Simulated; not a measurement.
**Does relaxation matter for the field gradients of TaNO?**

Start: a structure deposited in the COD, taken as it stands.

Space group C2/m (No. 12); a = 12.9862, b = 3.8909, c = 6.7254 Å, β = 107.41°.

```csv
site,Wyckoff,site symmetry,x,y,z
Ta1,4i,m,0.6024,0.0000,0.2063
Ta3,4i,m,0.3110,0.0000,0.1942
N5,4i,m,0.7586,0.0000,0.1475
N7,4i,m,0.4458,0.0000,0.1372
O9,4i,m,0.1347,0.0000,0.2109
O11,4i,m,0.3586,0.0000,0.4931
```

One atom of each set is listed; the run and its k-mesh use a cell of 12 atoms with edges of 6.78, 6.78, 6.73 Å.

Method: Kohn–Sham DFT, PBE, plane waves and PAW, scalar-relativistic, 420 eV cutoff, Γ-centred 8×8×5 k-points, Fermi–Dirac smearing 0.02 eV.

The largest force at the start is 0.52 eV/Å. Relaxing the ions at fixed cell moves them by 0.015 Å at most (atom 12, O) and 0.011 Å rms. End positions:

Ta1 (0.6028, 0.0000, 0.2076)
Ta3 (0.3103, 0.0000, 0.1948)
N5 (0.7595, 0.0000, 0.1482)
N7 (0.4455, 0.0000, 0.1367)
O9 (0.1338, 0.0000, 0.2110)
O11 (0.3597, 0.0000, 0.4933)

```json
{"site": "Ta1", "moved (Å)": "0.009", "first shell before": "3 O at 1.93–1.99 Å, 3 N at 1.95–2.21 Å", "first shell after": "3 O at 1.92–1.99 Å, 3 N at 1.95–2.21 Å", "V_zz before (10²¹ V/m²)": "-8.33", "η before": "0.12"}
{"site": "Ta3", "moved (Å)": "0.011", "first shell before": "4 N at 1.90–2.20 Å, 2 O at 1.92–2.33 Å", "first shell after": "4 N at 1.91–2.21 Å, 2 O at 1.92–2.33 Å", "V_zz before (10²¹ V/m²)": "12.66", "η before": "0.56"}
{"site": "N5", "moved (Å)": "0.011", "first shell before": "4 Ta at 2.05–2.20 Å", "first shell after": "4 Ta at 2.05–2.21 Å", "V_zz before (10²¹ V/m²)": "-0.49", "η before": "0.09"}
{"site": "N7", "moved (Å)": "0.005", "first shell before": "3 Ta at 1.90–2.21 Å", "first shell after": "3 Ta at 1.91–2.21 Å", "V_zz before (10²¹ V/m²)": "-2.05", "η before": "0.74"}
{"site": "O9", "moved (Å)": "0.012", "first shell before": "3 Ta at 1.99–2.33 Å", "first shell after": "3 Ta at 1.99–2.33 Å", "V_zz before (10²¹ V/m²)": "-2.76", "η before": "0.92"}
{"site": "O11", "moved (Å)": "0.015", "first shell before": "2 Ta at 1.92–1.93 Å, angle 177°", "first shell after": "2 Ta at 1.92 Å, angle 175°", "V_zz before (10²¹ V/m²)": "1.32", "η before": "0.40"}
```

Task: How do the gradients change?

Result: 

| site | V_zz after | η after | change of V_zz |
| --- | --- | --- | --- |
| Ta1 | -5.77 | 0.34 | +2.56 |
| Ta3 | 13.72 | 0.16 | +1.06 |
| N5 | -0.54 | 0.34 | -0.05 |
| N7 | -1.91 | 0.80 | +0.14 |
| O9 | -2.76 | 0.84 | 0.00 |
| O11 | 1.24 | 0.57 | -0.08 |

The largest change of V_zz is on Ta1, from -8.33 to -5.77. In per cent, |V_zz| changes by -31 to +8 on Ta, -7 on N, -6 to 0 on O (all sites that start above 0.5). Where |V_zz| stays above 0.1 and the axes keep their order, η moves most on Ta3, from 0.56 to 0.16. On N5 V_xx and V_yy change places (or their axes turn by over 50°), so the two values of η hide a larger change.

Without spin–orbit coupling the gradients at and beside Ta can be off by some per cent, at some sites by more. With these PAW files V_zz is typically within 2 to 3 % of all-electron values, but misses above 10 % occur on Ta.
Before: At this cell the principal stresses reach 7 GPa in size with PBE, which can matter for small gradients.
After: At this cell the principal stresses reach 5 GPa in size with PBE, which can matter for small gradients.

Timing: of two timed runs behind this (inputs of 12 atoms), the shorter took 10 s of wall time and the longer 31 s, on 4 threads of Intel Xeon 6975P-C (Granite Rapids). Launch command: `dft run input.yaml --threads 4 --pin off --max-ram 8192MiB --backend cpu --events-out ev --progress --plain --runs-dir out`. The hosts were shared, so the times are rough. The program was a development build.
